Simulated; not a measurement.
# PtS under changes of volume

One of the cells (18.672 Å³/atom); the others are scaled copies at fixed shape and fractional positions:

```
Pt S
1.0
     3.49446    0.00000    0.00000
     0.00000    3.49446    0.00000
     0.00000    0.00000    6.11629
Pt S
2 2
Direct
  0.00000 0.50000 0.00000
  0.50000 0.00000 0.50000
  0.00000 0.00000 0.25000
  0.00000 0.00000 0.75000
```

The cell comes from a database or a generator and needn't be the stable form of this composition.

| Item | Value |
| --- | --- |
| Program | unnamed code |
| Functional | r2SCAN |
| Potentials or basis | all-electron LAPW, scalar-relativistic |
| Cutoff | 281 eV (chosen from the basis error) |
| Basis error allowed | 0.002 eV/atom |
| k mesh | 8 × 8 × 5 |
| Occupations | fermi-dirac, width 0.05 eV |
| Spin | no spin polarisation |

```csv
volume (Å³/atom),energy over the lowest point (meV/atom),pressure (GPa),gap on the mesh (eV)
17.552,?,?,?
17.925,15.25,6.9,1.01
18.298,3.61,3.2,0.90
18.672,0.00,0.0,0.81
19.045,3.54,-2.9,0.72
19.419,13.42,-5.5,0.63
19.792,28.89,-7.7,0.55
```

Task: What does the run at 17.552 Å³/atom give?

Result: Energy over the lowest point 35.98 meV/atom; pressure 11.0 GPa; gap on the mesh 1.12 eV.

Worked out: A Birch-Murnaghan fit of order 3 (a polynomial in V^(-2/3)) to the other rows has its minimum at 18.67 Å³/atom with B0 = V·E''(V) = 153 GPa and B' = 5.0 at fixed shape and positions, which overstates the stiffness. It gives 35.95 meV/atom at 17.552 Å³/atom, against the run's 35.98, and -dE/dV = 11.0 GPa, against 11.0. A straight line through the other rows of the gap, of slope -4.62 eV per unit of ln V (its deformation potential), extrapolates to 1.10 eV, against the run's 1.12.

Energies are extrapolated to zero smearing.

Caveats: spin-orbit coupling is left out, which moves the levels of the heavy elements; an odd mesh through Γ misses points on the zone boundary, where band edges often lie.

Cost: 7 timed runs behind this (r2SCAN single point; inputs of 4 atoms) took 25 to 32 s of wall time each (median 27 s), on 2 threads of AMD EPYC 7R13 (Zen 3). Launch command: `dft run input.yaml --threads 2 --pin off --max-ram 8192MiB --backend cpu --events-out ev --progress --plain --runs-dir out`. The hosts were shared with other jobs. The program was a development build.
